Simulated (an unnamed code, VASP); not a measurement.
# Cross-check of B2Ru between VASP and the unnamed code, part 2 of 2

Aim: how closely do two programs agree when they are given the same cell, functional and k mesh? The structure shown comes from an earlier run, which isn't shown and may have moved the atoms alone.

VASP 6.6.1 and the unnamed code.

So far: The starting structure; the unnamed code: elastic constants, r2SCAN.

**3. VASP: elastic constants, r2SCAN**

Level of this step: r2SCAN; plane waves and PAW (B, Ru_pv) (VASP).

The same cell, functional, mesh and smearing now go to VASP, with its own data sets.

Lines of VASP's logs that name or quote its potential files are left out.

Contents of INCAR:

```
SYSTEM = B2Ru
PREC = Accurate
ENCUT = 550
EDIFF = 1E-08
NELM = 120
ISMEAR = 0
SIGMA = 0.1
LREAL = .FALSE.
ALGO = Normal
METAGGA = R2SCAN
LASPH = .TRUE.
NBANDS = 26
LORBIT = 11
LWAVE = .FALSE.
LCHARG = .FALSE.
ISIF = 3
IBRION = 6
NFREE = 2
POTIM = 0.015
NSW = 1
GGA_COMPAT = .FALSE.
LMIXTAU = .TRUE.
KPAR = 2
```

Contents of POSCAR:

```
B2Ru
1.0
    2.8676254375      0.0000000000      0.0000000000
    0.0000000000      4.6430200605      0.0000000000
    0.0000000000      0.0000000000      4.0390254072
B Ru
4 2
Direct
    0.0000000000      0.8043718004      0.3624245903
    0.0000000000      0.1956281996      0.3624245903
    0.5000000000      0.3043718004      0.6375754097
    0.5000000000      0.6956281996      0.6375754097
    0.0000000000      0.0000000000      0.8464512836
    0.5000000000      0.5000000000      0.1535487164
```

Contents of KPOINTS:

```
Automatic mesh
0
Gamma
10 6 8
0 0 0
```

PAW data sets: B and Ru_pv (PBE family, release 64).

The run is started by

```console
> mpirun -np 2 vasp_std
```

Numbers of over 12 decimals in the logs are rounded to 6 here.

Output:

```text
[banner, memory and clock lines left out]
running    2 mpi-ranks, on    1 nodes
 distrk:  each k-point on    1 cores,    2 groups
 distr:  one band on    1 cores,    1 groups

 POSCAR found type information on POSCAR B Ru
 POSCAR found :  2 types and       6 ions
|                                                                             |
|               ----> ADVICE to this user running VASP <----                  |
|                                                                             |
|     You enforced a specific xc type in the INCAR file but a different       |
|     [... a line on the potential file left out ...]
|     I HOPE YOU KNOW WHAT YOU ARE DOING!                                     |
|                                                                             |

 LDA part: xc-table for (None), standard interpolation
 POSCAR, INCAR and KPOINTS ok, starting setup
 FFT: planning ... GRIDC
 FFT: planning ... GRID_SOFT
 FFT: planning ... GRID
 WAVECAR not read
 entering main loop
       N       E                     dE             d eps       ncg     rms          rms(c)
DAV:   1     0.326895834906E+03    0.32690E+03   -0.23754E+04  6240   0.169E+03
DAV:   2    -0.813215797112E+02   -0.40822E+03   -0.40001E+03  6544   0.472E+02
DAV:   3    -0.980702838994E+02   -0.16749E+02   -0.16507E+02  7694   0.887E+01
DAV:   4    -0.983029907044E+02   -0.23271E+00   -0.23200E+00  7512   0.992E+00
DAV:   5    -0.983071623072E+02   -0.41716E-02   -0.41703E-02  8006   0.131E+00    0.408E+01
DAV:   6    -0.845163352989E+02    0.13791E+02   -0.56136E+01  6836   0.635E+01    0.961E+00
DAV:   7    -0.820685524231E+02    0.24478E+01   -0.13419E+01  6716   0.299E+01    0.560E+00
DAV:   8    -0.820187801353E+02    0.49772E-01   -0.47979E-01  6846   0.478E+00    0.234E+00
DAV:   9    -0.820129655904E+02    0.58145E-02   -0.33632E-01  6454   0.360E+00    0.444E-01
DAV:  10    -0.820877135767E+02   -0.74748E-01   -0.68515E-02  6424   0.189E+00    0.160E-01
DAV:  11    -0.820808568767E+02    0.68567E-02   -0.79382E-03  6766   0.641E-01    0.922E-02
DAV:  12    -0.820879072523E+02   -0.70504E-02   -0.39406E-03  6684   0.432E-01    0.566E-02
DAV:  13    -0.820879028614E+02    0.43909E-05   -0.78392E-04  6652   0.198E-01    0.273E-02
DAV:  14    -0.820882257368E+02   -0.32288E-03   -0.40944E-04  6668   0.182E-01    0.935E-03
DAV:  15    -0.820882662267E+02   -0.40490E-04   -0.46716E-05  7198   0.631E-02    0.304E-03
DAV:  16    -0.820882686324E+02   -0.24056E-05   -0.10505E-05  6884   0.270E-02    0.208E-03
DAV:  17    -0.820882704501E+02   -0.18177E-05   -0.18119E-06  7164   0.117E-02    0.101E-03
DAV:  18    -0.820882704752E+02   -0.25149E-07   -0.58912E-07  6700   0.574E-03    0.585E-04
DAV:  19    -0.820882706539E+02   -0.17864E-06   -0.22602E-07  6550   0.408E-03    0.212E-04
DAV:  20    -0.820882706928E+02   -0.38966E-07   -0.24077E-08  5232   0.145E-03    0.119E-04
DAV:  21    -0.820882706910E+02    0.18808E-08   -0.50266E-09  3256   0.652E-04
   1 F= -.82088271E+02 E0= -.82085098E+02  d E =-.634549E-02
[... from here on, the cycles between the ionic steps are left out ...]
   2 F= -.82072037E+02 E0= -.82068730E+02  d E =-.661553E-02
  19 F= -.82086360E+02 E0= -.82083194E+02  d E =-.633253E-02
  20 F= -.82087121E+02 E0= -.82083929E+02  d E =-.638363E-02
  21 F= -.82087121E+02 E0= -.82083929E+02  d E =-.638363E-02
  22 F= -.82086378E+02 E0= -.82083223E+02  d E =-.630921E-02
  23 F= -.82086378E+02 E0= -.82083223E+02  d E =-.630921E-02
  24 F= -.82085324E+02 E0= -.82082069E+02  d E =-.650876E-02
 Finite differences progress:
  Degree of freedom:  12/ 12
  Displacement:        1/  2
  Total:              23/ 24
 bond charge predicted
       N       E                     dE             d eps       ncg     rms          rms(c)
DAV:   1    -0.820425379348E+02    0.42786E-01   -0.67688E+00  7836   0.359E+01    0.509E-01
DAV:   2    -0.820849040639E+02   -0.42366E-01   -0.32100E-01  6376   0.475E+00    0.304E-01
DAV:   3    -0.820849171851E+02   -0.13121E-04   -0.12255E-02  7470   0.110E+00    0.191E-01
DAV:   4    -0.820846734703E+02    0.24371E-03   -0.13207E-03  6960   0.337E-01    0.936E-02
DAV:   5    -0.820848139740E+02   -0.14050E-03   -0.52885E-04  6532   0.183E-01    0.257E-02
DAV:   6    -0.820848423776E+02   -0.28404E-04   -0.54165E-05  6896   0.577E-02    0.137E-02
DAV:   7    -0.820848395047E+02    0.28729E-05   -0.12420E-05  7038   0.264E-02    0.449E-03
DAV:   8    -0.820848427790E+02   -0.32743E-05   -0.12883E-05  6480   0.256E-02    0.256E-03
DAV:   9    -0.820848444703E+02   -0.16913E-05   -0.25832E-06  6482   0.117E-02    0.873E-04
DAV:  10    -0.820848445590E+02   -0.88689E-07   -0.17348E-07  7884   0.284E-03    0.520E-04
DAV:  11    -0.820848445992E+02   -0.40163E-07   -0.34403E-08  6468   0.147E-03    0.198E-04
DAV:  12    -0.820848446077E+02   -0.85038E-08   -0.92328E-09  3254   0.916E-04
  25 F= -.82084845E+02 E0= -.82081744E+02  d E =-.620034E-02
 Finite differences progress:
  Degree of freedom:  12/ 12
  Displacement:        2/  2
  Total:              24/ 24
```

OUTCAR, selected parts (step 3):

```text
ion  position               nearest neighbor table
   1  0.000  0.804  0.362-   2 1.82   4 1.88   4 1.88   5 2.16   6 2.18   6 2.18   5 2.27
   2  0.000  0.196  0.362-   1 1.82   3 1.88   3 1.88   5 2.16   6 2.18   6 2.18   5 2.27
   3  0.500  0.304  0.638-   4 1.82   2 1.88   2 1.88   6 2.16   5 2.18   5 2.18   6 2.27
   4  0.500  0.696  0.638-   3 1.82   1 1.88   1 1.88   6 2.16   5 2.18   5 2.18   6 2.27
   5  0.000  0.000  0.846-   1 2.16   2 2.16   3 2.18   4 2.18   3 2.18   4 2.18   1 2.27   2 2.27
                             6 3.00   6 3.00   6 3.00   6 3.00
   6  0.500  0.500  0.154-   3 2.16   4 2.16   1 2.18   2 2.18   1 2.18   2 2.18   3 2.27   4 2.27
                             5 3.00   5 3.00   5 3.00   5 3.00

  LATTYP: Found a simple orthorhombic cell.
 ALAT       =     2.8676254375
 B/A-ratio  =     1.4084912745
 C/A-ratio  =     1.6191166391

 Subroutine GETGRP returns: Found  8 space group operations
 (whereof  4 operations were pure point group operations)

The static configuration has the point symmetry C_2v.
 The point group associated with its full space group is D_2h.

 Found    120 irreducible k-points:

   k-points           NKPTS =    120   k-points in BZ     NKDIM =    120   number of bands    NBANDS=     26

   dimension x,y,z NGX =    24 NGY =   36 NGZ =   32
   dimension x,y,z NGXF=    48 NGYF=   72 NGZF=   64

   ENCUT  =  550.0 eV  40.42 Ry    6.36 a.u.   5.48  8.88  7.72*2*pi/ulx,y,z

   NELECT =      40.0000    total number of electrons

 k-points in reciprocal lattice and weights: Automatic mesh
   0.00000000  0.00000000  0.00000000       0.002
   0.10000000  0.00000000  0.00000000       0.004
   0.20000000  0.00000000  0.00000000       0.004
   0.30000000  0.00000000  0.00000000       0.004
   0.40000000  0.00000000  0.00000000       0.004
   0.50000000  0.00000000  0.00000000       0.002
   0.00000000  0.16666667  0.00000000       0.004
   0.10000000  0.16666667  0.00000000       0.008
   0.20000000  0.16666667  0.00000000       0.008
[...]
--------------------------------------------------------------------------------

 Eigenvectors and eigenvalues of the dynamical matrix
 ----------------------------------------------------

   1 f  =   25.183644 THz   158.233503 2PiTHz  840.035948 cm-1   104.151137 meV
             X         Y         Z           dx          dy          dz
      0.000000  3.734714  1.463842     0.000000    0.471198    0.151805
      0.000000  0.908306  1.463842     0.000000   -0.471198    0.151805
      1.433813  1.413204  2.575183     0.000000   -0.471198    0.151805
      1.433813  3.229816  2.575183     0.000000    0.471198    0.151805
      0.000000  0.000000  3.418838    -0.000000   -0.000000   -0.099278
      1.433813  2.321510  0.620187    -0.000000    0.000000   -0.099278

   2 f  =   21.112091 THz   132.651178 2PiTHz  704.223543 cm-1    87.312552 meV
             X         Y         Z           dx          dy          dz
      0.000000  3.734714  1.463842    -0.000000    0.293046    0.403481
      0.000000  0.908306  1.463842    -0.000000   -0.293046    0.403481
      1.433813  1.413204  2.575183     0.000000    0.293046   -0.403481
      1.433813  3.229816  2.575183     0.000000   -0.293046   -0.403481
      0.000000  0.000000  3.418838    -0.000000   -0.000000   -0.051524
      1.433813  2.321510  0.620187     0.000000    0.000000    0.051524

   3 f  =   20.956842 THz   131.675723 2PiTHz  699.045010 cm-1    86.670496 meV
             X         Y         Z           dx          dy          dz
      0.000000  3.734714  1.463842     0.000000    0.126774    0.482970
      0.000000  0.908306  1.463842     0.000000    0.126774   -0.482970
      1.433813  1.413204  2.575183     0.000000   -0.126774    0.482970
      1.433813  3.229816  2.575183    -0.000000   -0.126774   -0.482970
      0.000000  0.000000  3.418838    -0.000000   -0.036556   -0.000000
      1.433813  2.321510  0.620187    -0.000000    0.036556    0.000000

   4 f  =   19.900562 THz   125.038922 2PiTHz  663.811311 cm-1    82.302076 meV
             X         Y         Z           dx          dy          dz
      0.000000  3.734714  1.463842    -0.000000    0.403828   -0.287336
      0.000000  0.908306  1.463842    -0.000000   -0.403828   -0.287336
      1.433813  1.413204  2.575183     0.000000    0.403828    0.287336
      1.433813  3.229816  2.575183     0.000000   -0.403828    0.287336
      0.000000  0.000000  3.418838    -0.000000    0.000000    0.093387
      1.433813  2.321510  0.620187     0.000000    0.000000   -0.093387

   5 f  =   19.658668 THz   123.519055 2PiTHz  655.742586 cm-1    81.301682 meV
             X         Y         Z           dx          dy          dz
      0.000000  3.734714  1.463842     0.499007    0.000000    0.000000
      0.000000  0.908306  1.463842     0.499007    0.000000   -0.000000
      1.433813  1.413204  2.575183    -0.499007    0.000000   -0.000000
      1.433813  3.229816  2.575183    -0.499007    0.000000    0.000000
      0.000000  0.000000  3.418838     0.044547   -0.000000    0.000000
      1.433813  2.321510  0.620187    -0.044547   -0.000000   -0.000000

   6 f  =   19.620141 THz   123.276980 2PiTHz  654.457452 cm-1    81.142346 meV
             X         Y         Z           dx          dy          dz
      0.000000  3.734714  1.463842     0.000000   -0.221342   -0.436486
      0.000000  0.908306  1.463842     0.000000   -0.221342    0.436486
      1.433813  1.413204  2.575183    -0.000000   -0.221342    0.436486
      1.433813  3.229816  2.575183    -0.000000   -0.221342   -0.436486
      0.000000  0.000000  3.418838     0.000000    0.144825   -0.000000
      1.433813  2.321510  0.620187    -0.000000    0.144825    0.000000

   7 f  =   18.803635 THz   118.146720 2PiTHz  627.221734 cm-1    77.765549 meV
             X         Y         Z           dx          dy          dz
      0.000000  3.734714  1.463842     0.500000   -0.000000   -0.000000
      0.000000  0.908306  1.463842    -0.500000   -0.000000    0.000000
      1.433813  1.413204  2.575183     0.500000   -0.000000    0.000000
      1.433813  3.229816  2.575183    -0.500000   -0.000000   -0.000000
      0.000000  0.000000  3.418838    -0.000000    0.000000   -0.000000
      1.433813  2.321510  0.620187     0.000000    0.000000   -0.000000

   8 f  =   17.284153 THz   108.599538 2PiTHz  576.537295 cm-1    71.481482 meV
             X         Y         Z           dx          dy          dz
      0.000000  3.734714  1.463842     0.000000    0.167251   -0.427693
      0.000000  0.908306  1.463842     0.000000   -0.167251   -0.427693
      1.433813  1.413204  2.575183     0.000000   -0.167251   -0.427693
      1.433813  3.229816  2.575183     0.000000    0.167251   -0.427693
      0.000000  0.000000  3.418838    -0.000000    0.000000    0.279664
      1.433813  2.321510  0.620187    -0.000000   -0.000000    0.279664

   9 f  =   16.609580 THz   104.361070 2PiTHz  554.035959 cm-1    68.691673 meV
             X         Y         Z           dx          dy          dz
      0.000000  3.734714  1.463842    -0.000000    0.480200   -0.122495
      0.000000  0.908306  1.463842    -0.000000    0.480200    0.122495
      1.433813  1.413204  2.575183    -0.000000   -0.480200   -0.122495
      1.433813  3.229816  2.575183    -0.000000   -0.480200    0.122495
      0.000000  0.000000  3.418838    -0.000000    0.093839    0.000000
      1.433813  2.321510  0.620187     0.000000   -0.093839    0.000000

  10 f  =   13.766342 THz    86.496477 2PiTHz  459.195739 cm-1    56.932990 meV
             X         Y         Z           dx          dy          dz
      0.000000  3.734714  1.463842    -0.500000    0.000000   -0.000000
      0.000000  0.908306  1.463842     0.500000   -0.000000    0.000000
      1.433813  1.413204  2.575183     0.500000    0.000000    0.000000
      1.433813  3.229816  2.575183    -0.500000    0.000000   -0.000000
      0.000000  0.000000  3.418838    -0.000000   -0.000000    0.000000
      1.433813  2.321510  0.620187     0.000000    0.000000   -0.000000

  11 f  =   12.979661 THz    81.553617 2PiTHz  432.954896 cm-1    53.679541 meV
             X         Y         Z           dx          dy          dz
      0.000000  3.734714  1.463842     0.453779    0.000000   -0.000000
      0.000000  0.908306  1.463842     0.453779    0.000000    0.000000
      1.433813  1.413204  2.575183     0.453779    0.000000    0.000000
      1.433813  3.229816  2.575183     0.453779    0.000000   -0.000000
      0.000000  0.000000  3.418838    -0.296932   -0.000000   -0.000000
      1.433813  2.321510  0.620187    -0.296932   -0.000000   -0.000000

  12 f  =   12.737025 THz    80.029089 2PiTHz  424.861427 cm-1    52.676080 meV
             X         Y         Z           dx          dy          dz
      0.000000  3.734714  1.463842    -0.000000    0.396122   -0.243884
      0.000000  0.908306  1.463842    -0.000000    0.396122    0.243884
      1.433813  1.413204  2.575183    -0.000000    0.396122    0.243884
      1.433813  3.229816  2.575183    -0.000000    0.396122   -0.243884
      0.000000  0.000000  3.418838     0.000000   -0.259258   -0.000000
      1.433813  2.321510  0.620187     0.000000   -0.259258   -0.000000

  13 f  =    8.370356 THz    52.592501 2PiTHz  279.205039 cm-1    34.616997 meV
             X         Y         Z           dx          dy          dz
      0.000000  3.734714  1.463842    -0.000000    0.032350   -0.068128
      0.000000  0.908306  1.463842    -0.000000   -0.032350   -0.068128
      1.433813  1.413204  2.575183    -0.000000    0.032350    0.068128
      1.433813  3.229816  2.575183    -0.000000   -0.032350    0.068128
      0.000000  0.000000  3.418838     0.000000   -0.000000   -0.699017
      1.433813  2.321510  0.620187    -0.000000    0.000000    0.699017
    [... 43 further lines ...]
      0.000000  0.000000  3.418838    -0.000000   -0.641725    0.000000
      1.433813  2.321510  0.620187    -0.000000   -0.641725    0.000000

 ELASTIC MODULI CONTR FROM IONIC RELAXATION (kBar)
 Direction    XX          YY          ZZ          XY          YZ          ZX
 --------------------------------------------------------------------------------
 XX        -509.6278    218.3749    153.5910      0.0000     -0.0000      0.0000
 YY         218.3749   -268.6018   -374.5845     -0.0000      0.0000     -0.0000
 ZZ         153.5910   -374.5845   -727.0523      0.0000      0.0000     -0.0000
 XY           0.0000     -0.0000      0.0000   -202.6236      0.0000      0.0000
 YZ          -0.0000      0.0000     -0.0000      0.0000   -719.4200     -0.0000
 ZX           0.0000     -0.0000     -0.0000      0.0000     -0.0000   -675.7447
 --------------------------------------------------------------------------------

 TOTAL ELASTIC MODULI (kBar)
 Direction    XX          YY          ZZ          XY          YZ          ZX
 --------------------------------------------------------------------------------
 XX        4778.9396   1928.6686   1340.4859      0.0000     -0.0000      0.0000
 YY        1928.6686   5488.7213   1489.0620     -0.0000      0.0000     -0.0000
 ZZ        1340.4859   1489.0620   7252.7897      0.0000      0.0000     -0.0000
 XY           0.0000     -0.0000      0.0000   1865.2022      0.0000      0.0000
 YZ          -0.0000      0.0000     -0.0000      0.0000   2125.1805     -0.0000
 ZX           0.0000     -0.0000     -0.0000      0.0000     -0.0000   1104.9894
 --------------------------------------------------------------------------------

 total charge
# of ion       s       p       d       tot
------------------------------------------
    1        0.700   1.197   0.000   1.897
    2        0.700   1.197   0.000   1.897
    3        0.700   1.197   0.000   1.897
    4        0.700   1.197   0.000   1.897
    5        0.382   6.409   6.129  12.920
    6        0.382   6.409   6.129  12.920
--------------------------------------------------
tot          3.565  17.606  12.257  33.428
```

CONTCAR:

```
B2Ru
   1.00000000000000
     2.8676254375000001    0.0000000000000000    0.0000000000000000
     0.0000000000000000    4.6430200604999996    0.0000000000000000
     0.0000000000000000    0.0000000000000000    4.0390254071999996
  B               Ru
     4     2
Direct
     0.0000000000000000    0.8043718003999984    0.3624245903000016
     0.0000000000000000    0.1956281996000016    0.3624245903000016
     0.5000000000000000    0.3043718003999984    0.6375754096999984
     0.5000000000000000    0.6956281996000016    0.6375754096999984
     0.0000000000000000    0.0000000000000000    0.8427375164191168
     0.5000000000000000    0.5000000000000000    0.1535487164000031
```

The last energy, forces, stress and levels in OUTCAR belong to the last displaced cell, not to the cell of POSCAR.

Levels, forces or a CONTCAR printed for this step are those of its last displaced cell, not of the structure at rest.

**4. Side by side**

Known differences besides the potentials themselves: VASP keeps PBE cores, the unnamed code makes them for the functional; the data sets hold 44 valence electrons in the unnamed code (on its default PAW (the set named soft_2) files) and 40 in VASP; the cutoff is 500 eV in the unnamed code and 550 eV in VASP; VASP takes each elastic constant from one size of strain, the unnamed code from those that its log lists. Total energies have different zeros and are not compared.

Compared:

```csv
quantity,unnamed code,VASP,difference
C11 (GPa),473.2,477.9,-0.98 %
C22 (GPa),547.3,548.9,-0.29 %
C33 (GPa),723.1,725.3,-0.30 %
C12 (GPa),190.7,192.9,-1.12 %
C13 (GPa),133.8,134.1,-0.19 %
C23 (GPa),147.0,148.9,-1.27 %
C44 (GPa),213.4,212.5,+0.39 %
C55 (GPa),111.4,110.5,+0.83 %
C66 (GPa),186.1,186.5,-0.22 %
```

**5. Outcome**

| Quantity | Value |
| --- | --- |
| difference in C23 (elastic constants, r2SCAN) | -1.3 % |

The difference in C23 is -1.3 % (elastic constants, r2SCAN), within the 5 % picked in this series as the mark of a large difference. The data sets hold unlike numbers of valence electrons (44 in the unnamed code and 40 in VASP), so part of the differences may come from the potentials. How closely two codes agree says nothing of how well the functional describes the real material.

[Lines on the potential files, build, host, timing and source positions are cut from VASP's logs without a mark.]

[Logs are printed without paths, hosts, clocks, repeated set-up lines and the standing remarks that a program may print on its own settings, such as how far it seeks lower states.]

[Hosts, paths, dates, database ids (printed as entryN), source tags and the programs' standing remarks are cut or masked in the printed files.]

[VASP runs that did not converge can be left out without a line of their own.]
